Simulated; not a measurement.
Take a crystal in which C has been replaced by Ge on all its sites, with the cell rescaled by a rough guess (in some cases also distorted within its space group) and nothing relaxed:

```cif
data_structure
_symmetry_space_group_name_H-M 'P 1'
_symmetry_Int_Tables_number 1
_cell_length_a 3.3702
_cell_length_b 3.3702
_cell_length_c 3.3702
_cell_angle_alpha 60.000
_cell_angle_beta 60.000
_cell_angle_gamma 60.000
_cell_volume 27.07
loop_
_atom_site_label
_atom_site_type_symbol
_atom_site_fract_x
_atom_site_fract_y
_atom_site_fract_z
_atom_site_occupancy
Si1 Si 0.00000 0.00000 0.00000 1
Ge1 Ge 0.75000 0.75000 0.75000 1
```

The calculation used DFT PBE, scalar-relativistic, plane waves, PAW.

Plane waves to 420 eV, a k mesh through Γ of 16×16×16 on the computed 2-atom cell and Gaussian smearing (0.10 eV); no spin polarisation.

**Question.** What pressure does the cell carry?

**Answer.** The pressure is 100.0 GPa (positive in compression), so the cell would expand.

**Question.** Is it a metal on this mesh?

**Answer.** Yes, a band crosses the Fermi level.

**Question.** What is its energy against the elements in their standard states?

**Answer.** +1.762 eV/atom at this unrelaxed geometry, with the elements in the same functional.

Time and hardware: 3 timed runs behind this (inputs of 2 atoms) needed 1.4 to 3.7 s of wall time each, on one thread (processor not recorded). For example: PBE single point, 3.7 s. The program was a development build.
